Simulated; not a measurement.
## ThGeO₄ — 17O NMR of the central transition

Cell: a refined structure from the COD whose atoms were relaxed with PBE, the cell held.

Space group I4_1/amd:1 (No. 141); a = 7.2300, c = 6.5390 Å.

| site | Wyckoff | site symmetry | x | y | z |
| --- | --- | --- | --- | --- | --- |
| Th | 4a | -4m2 | 0.0000 | 0.0000 | 0.0000 |
| Ge | 4b | -4m2 | 0.0000 | 0.0000 | 0.5000 |
| O | 16h | .m. | 0.0000 | 0.1835 | 0.3217 |

One atom of each set is listed; the run and its k-mesh use a cell of 12 atoms with edges of 6.07, 6.07, 6.07 Å.

Method: Kohn–Sham DFT, PBE, plane waves and PAW, scalar-relativistic, 420 eV cutoff, Γ-centred 5×5×5 k-points, Fermi–Dirac smearing 0.02 eV.

17O has I = 5/2 and Q = -25.58 mb (Pyykkö 2018); at 35.2 T its Larmor frequency is ν₀ = 203.3 MHz. Only the quadrupole interaction is simulated: positions count from each site's isotropic chemical shift, and J coupling is left out, as are shift anisotropy and dipolar coupling, which fast spinning averages.

Simulated pattern of one O site (fast magic-angle spinning, Gaussian broadening 0.07 kHz):

```json
{"offset (kHz)": "-2.292", "height": "0"}
{"offset (kHz)": "-2.199", "height": "4"}
{"offset (kHz)": "-2.105", "height": "7"}
{"offset (kHz)": "-2.011", "height": "7"}
{"offset (kHz)": "-1.918", "height": "7"}
{"offset (kHz)": "-1.824", "height": "7"}
{"offset (kHz)": "-1.731", "height": "8"}
{"offset (kHz)": "-1.637", "height": "8"}
{"offset (kHz)": "-1.544", "height": "9"}
{"offset (kHz)": "-1.450", "height": "33"}
{"offset (kHz)": "-1.356", "height": "82"}
{"offset (kHz)": "-1.263", "height": "74"}
{"offset (kHz)": "-1.169", "height": "56"}
{"offset (kHz)": "-1.076", "height": "50"}
{"offset (kHz)": "-0.982", "height": "48"}
{"offset (kHz)": "-0.889", "height": "47"}
{"offset (kHz)": "-0.795", "height": "48"}
{"offset (kHz)": "-0.701", "height": "51"}
{"offset (kHz)": "-0.608", "height": "56"}
{"offset (kHz)": "-0.514", "height": "68"}
{"offset (kHz)": "-0.421", "height": "100"}
{"offset (kHz)": "-0.327", "height": "89"}
{"offset (kHz)": "-0.234", "height": "27"}
{"offset (kHz)": "-0.140", "height": "0"}
```

**Question.** Which |C_Q| and η does the pattern imply?

**Answer.** The pattern spans 1.96 kHz before broadening and its centre of gravity is at -0.886 kHz, which fixes P_Q; the places of the horns and steps fix η. That gives P_Q = 5.48 MHz, |C_Q| = 5.47 MHz and η = 0.11. The sign of C_Q can't be read from the pattern.

At O V_zz points along its bond to Ge (within 5°).

At this cell the PBE pressure is 5 GPa, so with PBE the cell would grow if it were relaxed.

Time and hardware: a run of the calculation behind this (12 atoms in its input) took 40 s (wall time) on one thread of Intel Xeon Platinum 8259CL (Skylake/Cascade Lake). The command was `dft run input.yaml --threads 1 --pin off --max-ram 3072MiB --backend cpu --events-out ev --progress --plain --runs-dir out`. The host was shared with other jobs. The program was a development build.
